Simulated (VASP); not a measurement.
# TiTe (P6_3/mmc) in VASP: settings compared, part 5 of 14

VASP 6.6.1. Earlier steps stand in the parts before.

## (58) Equation of state, PBEsol, 19.85 Å³/atom

The input, INCAR:

```
PREC = Accurate
ENCUT = 450
EDIFF = 1E-5
ISMEAR = 0
SIGMA = 0.05
LREAL = F
LASPH = T
NELM = 100
ALGO = Normal
ISIF = 2
LWAVE = F
LCHARG = F
GGA = PS
ADDGRID = F
```

The input, KPOINTS:

```
Automatic mesh
0
Gamma
  5 5 3
```

The input, POSCAR:

```
TiTe
1.0
    3.8031892657      0.0000000000      0.0000000000
   -1.9015946329      3.2936585195      0.0000000000
    0.0000000000      0.0000000000      6.3383188101
Te Ti
2 2
Direct
    0.6666666667      0.3333333333      0.7500000000
    0.3333333333      0.6666666667      0.2500000000
    0.0000000000      0.0000000000      0.5000000000
    0.0000000000      0.0000000000      0.0000000000
```

Command:

```
> cat potpaw_PBE.64/Te/POTCAR potpaw_PBE.64/Ti_sv/POTCAR > POTCAR
> mpirun -np 1 vasp_std > vasp.out
```

Run time: 8.2 s. Hardware: 1 thread of Intel Xeon 6975P-C (Granite Rapids), shared host; peak memory 0.18 GiB.

These settings aren't checked as converged: the numbers below hold their error.

Results:

```
Free energy            : -26.1497 eV
Pressure               : 7.1 GPa
Band gap on the k mesh : none (metal or under the smearing width)
```

Caveat: the k mesh is coarse (spacing up to 0.38 Å⁻¹), so the values aren't converged; the PAW data sets were made with another functional, which shifts forces and pressure a little.

## (59) Equation of state, PBEsol, 21.08 Å³/atom

INCAR is that of step 58.

KPOINTS is that of step 58.

The input, POSCAR:

```
TiTe
1.0
    3.8800420780      0.0000000000      0.0000000000
   -1.9400210390      3.3602150073      0.0000000000
    0.0000000000      0.0000000000      6.4664001628
Te Ti
2 2
Direct
    0.6666666667      0.3333333333      0.7500000000
    0.3333333333      0.6666666667      0.2500000000
    0.0000000000      0.0000000000      0.5000000000
    0.0000000000      0.0000000000      0.0000000000
```

Command:

```
> cat potpaw_PBE.64/Te/POTCAR potpaw_PBE.64/Ti_sv/POTCAR > POTCAR
> mpirun -np 1 vasp_std > vasp.out
```

Run time: 8.1 s. Hardware: 1 thread of Intel Xeon 6975P-C (Granite Rapids), shared host; peak memory 0.18 GiB.

These settings aren't checked as converged: the numbers below hold their error.

What came out:

```yaml
Free_energy: -26.2615 eV
Pressure: 0.3 GPa
Band_gap_on_the_k_mesh: none (metal or under the smearing width)
```

Caveat: the k mesh is coarse (spacing up to 0.37 Å⁻¹), so the values aren't converged; the PAW data sets were made with another functional, which shifts forces and pressure a little.

## (60) Equation of state, PBEsol, 19.85 Å³/atom

Edit INCAR of step 59 so:

```diff
@@ -2,3 +2,3 @@
 ENCUT = 450
-EDIFF = 1E-5
+EDIFF = 1E-6
 ISMEAR = 0
@@ -13,2 +13,2 @@
 GGA = PS
-ADDGRID = F
+ADDGRID = T
```

KPOINTS is that of step 59.

The input, POSCAR:

```
TiTe
1.0
    3.8031892657      0.0000000000      0.0000000000
   -1.9015946329      3.2936585195      0.0000000000
    0.0000000000      0.0000000000      6.3383188101
Te Ti
2 2
Direct
    0.6666666667      0.3333333333      0.7500000000
    0.3333333333      0.6666666667      0.2500000000
    0.0000000000      0.0000000000      0.5000000000
    0.0000000000      0.0000000000      0.0000000000
```

Potentials or basis: VASP PAW PBE potentials, release 64 (Te, Ti_sv).

Command:

```
> cat potpaw_PBE.64/Te/POTCAR potpaw_PBE.64/Ti_sv/POTCAR > POTCAR
> mpirun -np 1 vasp_std > vasp.out
```

It took 14 s on 1 thread of Intel Xeon 6975P-C (Granite Rapids), shared host; peak memory 0.27 GiB.

These settings aren't checked as converged: the numbers below hold their error.

Results:

- Free energy: -26.1498 eV
- Pressure: 7.1 GPa
- Band gap on the k mesh: none (metal or under the smearing width)

Caveat: the k mesh is coarse (spacing up to 0.38 Å⁻¹), so the values aren't converged; the PAW data sets were made with another functional, which shifts forces and pressure a little.

## (61) Equation of state, PBEsol, 21.08 Å³/atom

INCAR is that of step 60.

KPOINTS is that of step 60.

The input, POSCAR:

```
TiTe
1.0
    3.8800420780      0.0000000000      0.0000000000
   -1.9400210390      3.3602150073      0.0000000000
    0.0000000000      0.0000000000      6.4664001628
Te Ti
2 2
Direct
    0.6666666667      0.3333333333      0.7500000000
    0.3333333333      0.6666666667      0.2500000000
    0.0000000000      0.0000000000      0.5000000000
    0.0000000000      0.0000000000      0.0000000000
```

Command:

```
> cat potpaw_PBE.64/Te/POTCAR potpaw_PBE.64/Ti_sv/POTCAR > POTCAR
> mpirun -np 1 vasp_std > vasp.out
```

Wall time 14 s (1 thread of Intel Xeon 6975P-C (Granite Rapids), shared host); peak memory 0.27 GiB.

These settings aren't checked as converged: the numbers below hold their error.

What came out:

```
Free energy            : -26.2615 eV
Pressure               : 0.3 GPa
Band gap on the k mesh : none (metal or under the smearing width)
```

Caveat: the k mesh is coarse (spacing up to 0.37 Å⁻¹), so the values aren't converged; the PAW data sets were made with another functional, which shifts forces and pressure a little.

## (62) Equation of state, PBEsol, 19.85 Å³/atom

Edit INCAR of step 61 so:

```diff
@@ -6,3 +6,3 @@
 LREAL = F
-LASPH = T
+LASPH = F
 NELM = 100
@@ -13,2 +13,2 @@
 GGA = PS
-ADDGRID = T
+ADDGRID = F
```

KPOINTS is that of step 61.

The input, POSCAR:

```
TiTe
1.0
    3.8031892657      0.0000000000      0.0000000000
   -1.9015946329      3.2936585195      0.0000000000
    0.0000000000      0.0000000000      6.3383188101
Te Ti
2 2
Direct
    0.6666666667      0.3333333333      0.7500000000
    0.3333333333      0.6666666667      0.2500000000
    0.0000000000      0.0000000000      0.5000000000
    0.0000000000      0.0000000000      0.0000000000
```

Command:

```
> cat potpaw_PBE.64/Te/POTCAR potpaw_PBE.64/Ti_sv/POTCAR > POTCAR
> mpirun -np 1 vasp_std > vasp.out
```

It took 7 s on 1 thread of Intel Xeon 6975P-C (Granite Rapids), shared host; peak memory 0.18 GiB.

The run converged, but some of its settings lie outside the range that counts as converged, so its numbers aren't taken as properties of the crystal.

What came out:

```
Free energy            : -26.1490 eV
Pressure               : 7.1 GPa
Band gap on the k mesh : none (metal or under the smearing width)
```

Caveat: the k mesh is coarse (spacing up to 0.38 Å⁻¹), so the values aren't converged; the PAW data sets were made with another functional, which shifts forces and pressure a little.

## (63) Equation of state, PBEsol, 21.08 Å³/atom

INCAR is that of step 62.

KPOINTS is that of step 62.

The input, POSCAR:

```
TiTe
1.0
    3.8800420780      0.0000000000      0.0000000000
   -1.9400210390      3.3602150073      0.0000000000
    0.0000000000      0.0000000000      6.4664001628
Te Ti
2 2
Direct
    0.6666666667      0.3333333333      0.7500000000
    0.3333333333      0.6666666667      0.2500000000
    0.0000000000      0.0000000000      0.5000000000
    0.0000000000      0.0000000000      0.0000000000
```

Potentials or basis: VASP PAW PBE potentials, release 64 (Te, Ti_sv).

Command:

```
> cat potpaw_PBE.64/Te/POTCAR potpaw_PBE.64/Ti_sv/POTCAR > POTCAR
> mpirun -np 1 vasp_std > vasp.out
```

Run time: 6.7 s. Hardware: 1 thread of Intel Xeon 6975P-C (Granite Rapids), shared host; peak memory 0.18 GiB.

These settings aren't checked as converged: the numbers below hold their error.

What came out:

```yaml
Free_energy: -26.2608 eV
Pressure: 0.3 GPa
Band_gap_on_the_k_mesh: none (metal or under the smearing width)
```

Caveat: the k mesh is coarse (spacing up to 0.37 Å⁻¹), so the values aren't converged; the PAW data sets were made with another functional, which shifts forces and pressure a little.

## (64) Equation of state, PBEsol, 19.85 Å³/atom

The input, INCAR:

```
PREC = Normal
ENCUT = 450
EDIFF = 1E-4
ISMEAR = 0
SIGMA = 0.05
LREAL = Auto
LASPH = T
NELM = 100
ALGO = Normal
ISIF = 2
LWAVE = F
LCHARG = F
GGA = PS
ADDGRID = F
```

KPOINTS is that of step 63.

The input, POSCAR:

```
TiTe
1.0
    3.8031892657      0.0000000000      0.0000000000
   -1.9015946329      3.2936585195      0.0000000000
    0.0000000000      0.0000000000      6.3383188101
Te Ti
2 2
Direct
    0.6666666667      0.3333333333      0.7500000000
    0.3333333333      0.6666666667      0.2500000000
    0.0000000000      0.0000000000      0.5000000000
    0.0000000000      0.0000000000      0.0000000000
```

Command:

```
> cat potpaw_PBE.64/Te/POTCAR potpaw_PBE.64/Ti_sv/POTCAR > POTCAR
> mpirun -np 1 vasp_std > vasp.out
```

Wall time 5.5 s (1 thread of Intel Xeon 6975P-C (Granite Rapids), shared host); peak memory 0.14 GiB.

The run converged, but some of its settings lie outside the range that counts as converged, so its numbers aren't taken as properties of the crystal.

What came out:

```
Free energy            : -26.1509 eV
Pressure               : 6.8 GPa
Band gap on the k mesh : none (metal or under the smearing width)
```

Caveat: the k mesh is coarse (spacing up to 0.38 Å⁻¹), so the values aren't converged; the PAW data sets were made with another functional, which shifts forces and pressure a little.

## (65) Equation of state, PBEsol, 21.08 Å³/atom

INCAR is that of step 64.

KPOINTS is that of step 64.

The input, POSCAR:

```
TiTe
1.0
    3.8800420780      0.0000000000      0.0000000000
   -1.9400210390      3.3602150073      0.0000000000
    0.0000000000      0.0000000000      6.4664001628
Te Ti
2 2
Direct
    0.6666666667      0.3333333333      0.7500000000
    0.3333333333      0.6666666667      0.2500000000
    0.0000000000      0.0000000000      0.5000000000
    0.0000000000      0.0000000000      0.0000000000
```

Command:

```
> cat potpaw_PBE.64/Te/POTCAR potpaw_PBE.64/Ti_sv/POTCAR > POTCAR
> mpirun -np 1 vasp_std > vasp.out
```

Run time: 5.5 s. Hardware: 1 thread of Intel Xeon 6975P-C (Granite Rapids), shared host; peak memory 0.14 GiB.

These settings aren't checked as converged: the numbers below hold their error.

What came out:

- Free energy: -26.2600 eV
- Pressure: 0.4 GPa
- Band gap on the k mesh: none (metal or under the smearing width)

Caveat: the k mesh is coarse (spacing up to 0.37 Å⁻¹), so the values aren't converged; the PAW data sets were made with another functional, which shifts forces and pressure a little.

## (66) Equation of state, PBEsol, 19.85 Å³/atom

The input, INCAR:

```
PREC = Accurate
ENCUT = 400
EDIFF = 1E-6
ISMEAR = 0
SIGMA = 0.05
LREAL = F
LASPH = T
NELM = 100
ALGO = Normal
ISIF = 2
LWAVE = F
LCHARG = F
GGA = PS
ADDGRID = F
```

The input, KPOINTS:

```
Automatic mesh
0
Gamma
  6 6 3
```

The input, POSCAR:

```
TiTe
1.0
    3.8031892657      0.0000000000      0.0000000000
   -1.9015946329      3.2936585195      0.0000000000
    0.0000000000      0.0000000000      6.3383188101
Te Ti
2 2
Direct
    0.6666666667      0.3333333333      0.7500000000
    0.3333333333      0.6666666667      0.2500000000
    0.0000000000      0.0000000000      0.5000000000
    0.0000000000      0.0000000000      0.0000000000
```

Potentials or basis: VASP PAW PBE potentials, release 64 (Te, Ti_sv).

Command:

```
> cat potpaw_PBE.64/Te/POTCAR potpaw_PBE.64/Ti_sv/POTCAR > POTCAR
> mpirun -np 1 vasp_std > vasp.out
```

It took 9.6 s on 1 thread of Intel Xeon 6975P-C (Granite Rapids), shared host; peak memory 0.17 GiB.

The run converged, but some of its settings lie outside the range that counts as converged, so its numbers aren't taken as properties of the crystal.

Results:

```
Free energy            : -26.1579 eV
Pressure               : 6.8 GPa
Band gap on the k mesh : none (metal or under the smearing width)
```

Caveat: the PAW data sets were made with another functional, which shifts forces and pressure a little.

## (67) Equation of state, PBEsol, 21.08 Å³/atom

INCAR is that of step 66.

KPOINTS is that of step 66.

The input, POSCAR:

```
TiTe
1.0
    3.8800420780      0.0000000000      0.0000000000
   -1.9400210390      3.3602150073      0.0000000000
    0.0000000000      0.0000000000      6.4664001628
Te Ti
2 2
Direct
    0.6666666667      0.3333333333      0.7500000000
    0.3333333333      0.6666666667      0.2500000000
    0.0000000000      0.0000000000      0.5000000000
    0.0000000000      0.0000000000      0.0000000000
```

Command:

```
> cat potpaw_PBE.64/Te/POTCAR potpaw_PBE.64/Ti_sv/POTCAR > POTCAR
> mpirun -np 1 vasp_std > vasp.out
```

Run time: 9.7 s. Hardware: 1 thread of Intel Xeon 6975P-C (Granite Rapids), shared host; peak memory 0.17 GiB.

The run converged, but some of its settings lie outside the range that counts as converged, so its numbers aren't taken as properties of the crystal.

What came out:

```
Free energy            : -26.2664 eV
Pressure               : 0.1 GPa
Band gap on the k mesh : none (metal or under the smearing width)
```

Caveat: the PAW data sets were made with another functional, which shifts forces and pressure a little.

## (68) Equation of state, PBEsol, 19.85 Å³/atom

Edit INCAR of step 67 so:

```diff
@@ -1,3 +1,3 @@
 PREC = Accurate
-ENCUT = 400
+ENCUT = 550
 EDIFF = 1E-6
```

The input, KPOINTS:

```
Automatic mesh
0
Gamma
  5 5 3
```

The input, POSCAR:

```
TiTe
1.0
    3.8031892657      0.0000000000      0.0000000000
   -1.9015946329      3.2936585195      0.0000000000
    0.0000000000      0.0000000000      6.3383188101
Te Ti
2 2
Direct
    0.6666666667      0.3333333333      0.7500000000
    0.3333333333      0.6666666667      0.2500000000
    0.0000000000      0.0000000000      0.5000000000
    0.0000000000      0.0000000000      0.0000000000
```

Command:

```
> cat potpaw_PBE.64/Te/POTCAR potpaw_PBE.64/Ti_sv/POTCAR > POTCAR
> mpirun -np 1 vasp_std > vasp.out
```

It took 11 s on 1 thread of Intel Xeon 6975P-C (Granite Rapids), shared host; peak memory 0.2 GiB.

These settings aren't checked as converged: the numbers below hold their error.

Results:

```yaml
Free_energy: -26.1513 eV
Pressure: 7.1 GPa
Band_gap_on_the_k_mesh: none (metal or under the smearing width)
```

Caveat: the k mesh is coarse (spacing up to 0.38 Å⁻¹), so the values aren't converged; the PAW data sets were made with another functional, which shifts forces and pressure a little.

## (69) Equation of state, PBEsol, 21.08 Å³/atom

INCAR is that of step 68.

KPOINTS is that of step 68.

The input, POSCAR:

```
TiTe
1.0
    3.8800420780      0.0000000000      0.0000000000
   -1.9400210390      3.3602150073      0.0000000000
    0.0000000000      0.0000000000      6.4664001628
Te Ti
2 2
Direct
    0.6666666667      0.3333333333      0.7500000000
    0.3333333333      0.6666666667      0.2500000000
    0.0000000000      0.0000000000      0.5000000000
    0.0000000000      0.0000000000      0.0000000000
```

Potentials or basis: VASP PAW PBE potentials, release 64 (Te, Ti_sv).

Command:

```
> cat potpaw_PBE.64/Te/POTCAR potpaw_PBE.64/Ti_sv/POTCAR > POTCAR
> mpirun -np 1 vasp_std > vasp.out
```

It took 12 s on 1 thread of Intel Xeon 6975P-C (Granite Rapids), shared host; peak memory 0.21 GiB.

These settings aren't checked as converged: the numbers below hold their error.

What came out:

* Free energy: -26.2629 eV
* Pressure: 0.4 GPa
* Band gap on the k mesh: none (metal or under the smearing width)

Caveat: the k mesh is coarse (spacing up to 0.37 Å⁻¹), so the values aren't converged; the PAW data sets were made with another functional, which shifts forces and pressure a little.

## (70) Equation of state, PBEsol, 19.85 Å³/atom

Edit INCAR of step 69 so:

```diff
@@ -1,3 +1,3 @@
 PREC = Accurate
-ENCUT = 550
+ENCUT = 300
 EDIFF = 1E-6
```

The input, KPOINTS:

```
Automatic mesh
0
Gamma
  7 7 4
```

The input, POSCAR:

```
TiTe
1.0
    3.8031892657      0.0000000000      0.0000000000
   -1.9015946329      3.2936585195      0.0000000000
    0.0000000000      0.0000000000      6.3383188101
Te Ti
2 2
Direct
    0.6666666667      0.3333333333      0.7500000000
    0.3333333333      0.6666666667      0.2500000000
    0.0000000000      0.0000000000      0.5000000000
    0.0000000000      0.0000000000      0.0000000000
```

Command:

```
> cat potpaw_PBE.64/Te/POTCAR potpaw_PBE.64/Ti_sv/POTCAR > POTCAR
> mpirun -np 1 vasp_std > vasp.out
```

It took 8.5 s on 1 thread of Intel Xeon 6975P-C (Granite Rapids), shared host; peak memory 0.15 GiB.

These settings aren't checked as converged: the numbers below hold their error.

Results:

| Quantity | Value |
| --- | --- |
| Free energy | -26.1201 eV |
| Band gap on the k mesh | none (metal or under the smearing width) |

Caveat: the cutoff is under 1.25 times the usual one of these potentials, so pressure, stress and relaxed cells hold a basis-set (Pulay) error; the PAW data sets were made with another functional, which shifts forces and pressure a little.

## (71) Equation of state, PBEsol, 21.08 Å³/atom

INCAR is that of step 70.

KPOINTS is that of step 70.

The input, POSCAR:

```
TiTe
1.0
    3.8800420780      0.0000000000      0.0000000000
   -1.9400210390      3.3602150073      0.0000000000
    0.0000000000      0.0000000000      6.4664001628
Te Ti
2 2
Direct
    0.6666666667      0.3333333333      0.7500000000
    0.3333333333      0.6666666667      0.2500000000
    0.0000000000      0.0000000000      0.5000000000
    0.0000000000      0.0000000000      0.0000000000
```

Command:

```
> cat potpaw_PBE.64/Te/POTCAR potpaw_PBE.64/Ti_sv/POTCAR > POTCAR
> mpirun -np 1 vasp_std > vasp.out
```

Wall time 9.5 s (1 thread of Intel Xeon 6975P-C (Granite Rapids), shared host); peak memory 0.16 GiB.

These settings aren't checked as converged: the numbers below hold their error.

Results:

- Free energy: -26.2331 eV
- Band gap on the k mesh: none (metal or under the smearing width)

Caveat: the cutoff is under 1.25 times the usual one of these potentials, so pressure, stress and relaxed cells hold a basis-set (Pulay) error; the PAW data sets were made with another functional, which shifts forces and pressure a little.

## (72) Equation of state, PBEsol, 19.85 Å³/atom

Edit INCAR of step 71 so:

```diff
@@ -1,3 +1,3 @@
 PREC = Accurate
-ENCUT = 300
+ENCUT = 450
 EDIFF = 1E-6
```

The input, KPOINTS:

```
Automatic mesh
0
Gamma
  6 6 3
```

The input, POSCAR:

```
TiTe
1.0
    3.8031892657      0.0000000000      0.0000000000
   -1.9015946329      3.2936585195      0.0000000000
    0.0000000000      0.0000000000      6.3383188101
Te Ti
2 2
Direct
    0.6666666667      0.3333333333      0.7500000000
    0.3333333333      0.6666666667      0.2500000000
    0.0000000000      0.0000000000      0.5000000000
    0.0000000000      0.0000000000      0.0000000000
```

Potentials or basis: VASP PAW PBE potentials, release 64 (Te, Ti_sv).

Command:

```
> cat potpaw_PBE.64/Te/POTCAR potpaw_PBE.64/Ti_sv/POTCAR > POTCAR
> mpirun -np 1 vasp_std > vasp.out
```

Wall time 11 s (1 thread of Intel Xeon 6975P-C (Granite Rapids), shared host); peak memory 0.18 GiB.

The run converged, but some of its settings lie outside the range that counts as converged, so its numbers aren't taken as properties of the crystal.

What came out:

```
Free energy            : -26.1603 eV
Pressure               : 6.9 GPa
Band gap on the k mesh : none (metal or under the smearing width)
```

Caveat: the PAW data sets were made with another functional, which shifts forces and pressure a little.

## (73) Equation of state, PBEsol, 21.08 Å³/atom

INCAR is that of step 72.

KPOINTS is that of step 72.

The input, POSCAR:

```
TiTe
1.0
    3.8800420780      0.0000000000      0.0000000000
   -1.9400210390      3.3602150073      0.0000000000
    0.0000000000      0.0000000000      6.4664001628
Te Ti
2 2
Direct
    0.6666666667      0.3333333333      0.7500000000
    0.3333333333      0.6666666667      0.2500000000
    0.0000000000      0.0000000000      0.5000000000
    0.0000000000      0.0000000000      0.0000000000
```

Command:

```
> cat potpaw_PBE.64/Te/POTCAR potpaw_PBE.64/Ti_sv/POTCAR > POTCAR
> mpirun -np 1 vasp_std > vasp.out
```

Wall time 12 s (1 thread of Intel Xeon 6975P-C (Granite Rapids), shared host); peak memory 0.18 GiB.

The run converged, but some of its settings lie outside the range that counts as converged, so its numbers aren't taken as properties of the crystal.

Results:

```yaml
Free_energy: -26.2675 eV
Pressure: 0.2 GPa
Band_gap_on_the_k_mesh: none (metal or under the smearing width)
```

Caveat: the PAW data sets were made with another functional, which shifts forces and pressure a little.

## (74) Equation of state, PBEsol, 19.85 Å³/atom

Edit INCAR of step 73 so:

```diff
@@ -1,3 +1,3 @@
 PREC = Accurate
-ENCUT = 450
+ENCUT = 350
 EDIFF = 1E-6
```

The input, KPOINTS:

```
Automatic mesh
0
Gamma
  7 7 4
```

The input, POSCAR:

```
TiTe
1.0
    3.8031892657      0.0000000000      0.0000000000
   -1.9015946329      3.2936585195      0.0000000000
    0.0000000000      0.0000000000      6.3383188101
Te Ti
2 2
Direct
    0.6666666667      0.3333333333      0.7500000000
    0.3333333333      0.6666666667      0.2500000000
    0.0000000000      0.0000000000      0.5000000000
    0.0000000000      0.0000000000      0.0000000000
```

Command:

```
> cat potpaw_PBE.64/Te/POTCAR potpaw_PBE.64/Ti_sv/POTCAR > POTCAR
> mpirun -np 1 vasp_std > vasp.out
```

Run time: 9.5 s. Hardware: 1 thread of Intel Xeon 6975P-C (Granite Rapids), shared host; peak memory 0.16 GiB.

The run converged, but some of its settings lie outside the range that counts as converged, so its numbers aren't taken as properties of the crystal.

What came out:

```yaml
Free_energy: -26.1165 eV
Pressure: 6.8 GPa
Band_gap_on_the_k_mesh: none (metal or under the smearing width)
```

Caveat: the PAW data sets were made with another functional, which shifts forces and pressure a little.

(Continued in part 6 of 14.)
